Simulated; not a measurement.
## Where the states of InCl lie

```yaml
crystal:
  lattice:
    - [2.16344, -6.10764, 0.00000]
    - [2.16344, 6.10764, 0.00000]
    - [0.00000, 0.00000, 4.43370]
  atoms:
    - { symbol: In, position: [0.39030, 0.60970, 0.75000] }
    - { symbol: In, position: [0.60970, 0.39030, 0.25000] }
    - { symbol: Cl, position: [0.84043, 0.15957, 0.25000] }
    - { symbol: Cl, position: [0.15957, 0.84043, 0.75000] }
```

Structure from Materials Project entry mp-571555 (possibly hypothetical), not relaxed further.

No spin–orbit coupling, which matters for the heavy atoms here.

Level of theory: DFT, r2SCAN, all-electron LAPW, scalar-relativistic.

The runs use a Γ-centred 6×6×6 k mesh, Fermi–Dirac smearing of 0.03 eV, basis error target 1 meV/atom, no spin polarisation.

States per eV and cell, averaged over 0.4 eV, from -5.7 to 3.7 eV, with energies (bin centres) from the valence-band top; empty bins are left out. The partial columns, the largest 3 alone, are projections on Löwdin-orthogonalised atomic shells (those that the program's projection atoms carry: the occupied ones and, for some elements, an empty d or f shell; other empty shells have no column), summed over atoms of an element. Weights on diffuse s and p shells depend on that basis and aren't pure angular character.

```csv
E (eV),total,Cl 3p,In 5p,In 5s
-5.6,2.85,1.40,0.24,1.16
-5.2,3.75,2.24,0.41,1.03
-4.8,1.23,0.77,0.13,0.29
-4.4,2.86,2.15,0.51,0.18
-4.0,4.63,3.82,0.67,0.10
-3.6,6.70,5.93,0.62,0.09
-3.2,5.90,5.65,0.17,0.03
-2.8,0.17,0.13,0.01,0.02
-2.4,0.82,0.48,0.08,0.24
-2.0,3.46,1.67,0.45,1.28
-1.6,1.45,0.55,0.19,0.69
-1.2,1.58,0.52,0.13,0.90
-0.8,2.03,0.64,0.09,1.25
-0.4,0.43,0.12,0.03,0.28
0.0,0.05,0.01,0.00,0.03
1.6,0.13,0.01,0.10,0.00
2.0,1.05,0.08,0.79,0.06
2.4,2.40,0.20,1.80,0.18
2.8,3.20,0.30,2.42,0.22
3.2,2.83,0.28,2.18,0.18
3.6,2.83,0.34,2.15,0.18
```

(1) Which of the resolved shells contributes most in the top eV of the valence band?

Answers

(1) In 5s, with 63 % of all states there; Cl 3p follows with 31 %.

The run behind this (4 atoms in its input) took 69 s (wall time) on one thread (processor not recorded). The command was `dft run input.yaml --threads 1 --pin off --max-ram 3072MiB --backend cpu --events-out ev --progress --plain --runs-dir out`. The program was a development build.
